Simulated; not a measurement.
# Te: the effect of functional

Crystal: Te.

```
CELL_PARAMETERS angstrom
4.42411 0.00000 0.00000
-2.21205 3.83139 0.00000
0.00000 0.00000 5.88424
ATOMIC_POSITIONS crystal
Te 0.73100 0.73100 0.00000
Te 0.00000 0.26900 0.66667
Te 0.26900 0.00000 0.33333
```

The cell isn't the ideal one: volume scaled by 0.98.

Alike in all runs:

| Property | Result |
| --- | --- |
| Program | unnamed code |
| Task | single point |
| Potentials or basis | all-electron LAPW, scalar-relativistic |
| Basis error allowed | 0.002 eV/atom |
| k mesh | 7 × 7 × 5 |
| Occupations | fermi-dirac, width 0.05 eV |
| Spin | no spin polarisation |

```csv
functional,cutoff,gap on the mesh (eV),pressure (GPa),largest force (eV/Å)
LDA,220 eV (chosen from the basis error),0.58,-1.0,0.16
PBEsol,220 eV (chosen from the basis error),?,?,?
r2SCAN,219 eV (chosen from the basis error),0.74,2.0,0.01
```

Question: What does the run with functional PBEsol give?

Answer: gap on the mesh 0.59 eV; pressure 0.1 GPa; largest force 0.21 eV/Å.

Caveats: spin-orbit coupling is left out, which moves the levels of the heavy elements; an odd mesh through Γ misses points on the zone boundary, where band edges often lie.

Wall-clock times with 3 atoms in the input: LDA single point, 16 s; PBEsol single point, 22 s; r2SCAN single point, 30 s. They ran on 2 threads of AMD EPYC 7R43 (Zen 3). The times give a sense of scale, and aren't a controlled comparison. The hosts were shared with other jobs. The program was a development build.
